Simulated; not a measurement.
Runs of the program on LuN. Symmetry: Fm-3m, No. 225, cubic system. The conventional cell has a = 4.766 Å, b = 4.766 Å, c = 4.766 Å, α = 90.00°, β = 90.00°, γ = 90.00°. Lu (site symmetry m-3m) is surrounded by 6 N at 2.38 Å. N (site symmetry m-3m) is surrounded by 6 Lu at 2.38 Å.

```tsv
task	level	cell	k mesh	smearing	atoms under strain	gap on the mesh (eV)	pressure (GPa)	relaxed volume (Å³/atom)
relaxation of cell and atoms	BLYP+D4	relaxed	10 × 10 × 10	fermi-dirac 0.05 eV	-	0.01	0.0	(a)
single point	PBE	as given	10 × 10 × 10	gaussian 0.029 eV	-	-	-0.5	-
single point	PBE	as given	10 × 10 × 10	gaussian 0.03 eV	-	none	-0.5	-
elastic constants	PBEsol	as given	7 × 7 × 7	fermi-dirac 0.05 eV	relaxed	none	-6.9	-
relaxation of cell and atoms	revPBE+D4	relaxed	10 × 10 × 10	fermi-dirac 0.05 eV	-	none	0.0	13.16
```

Alike in all rows: potentials or basis built-in PAW; no spin polarisation; cutoff (eV) 420.

**Question.** Fill in the values left out.

**Answer.** (a) 13.36.

Caveats: the PAW data sets come from PBE, with cores solved anew for the run's functional, which leaves a small shift of forces and pressure (some runs); the plane-wave basis is chosen anew once the cell has moved, so the energies of steps on either side of that aren't comparable (some runs); spin-orbit coupling is left out, which moves the levels of the heavy elements (some runs); the cell is more than 3 GPa from zero pressure, which shifts response properties (some runs); elastic constants of metals need much finer meshes, so these are rough (some runs); pairwise dispersion overbinds metals, which lowers pressure and volume (some runs).

A k mesh can miss the band edges, and the runs leave out spin-orbit coupling on Lu.

A gap of «none» marks a metal or a gap under the smearing width.

Wall time of the runs with 2 atoms in the input: PBE single point (2 runs), 1 to 1.1 s each; PBEsol elastic-constant run, 5.4 s; BLYP+D4 cell relaxation, 8.5 s; revPBE+D4 cell relaxation, 10 s. They ran on 2 threads of Arm Neoverse V1. Launch command: `dft run input.yaml --threads 2 --pin off --max-ram 5632MiB --backend cpu --events-out ev --progress --plain --runs-dir out`. This isn't a like-for-like benchmark. The hosts were shared, so the times are rough. The program was a development build.
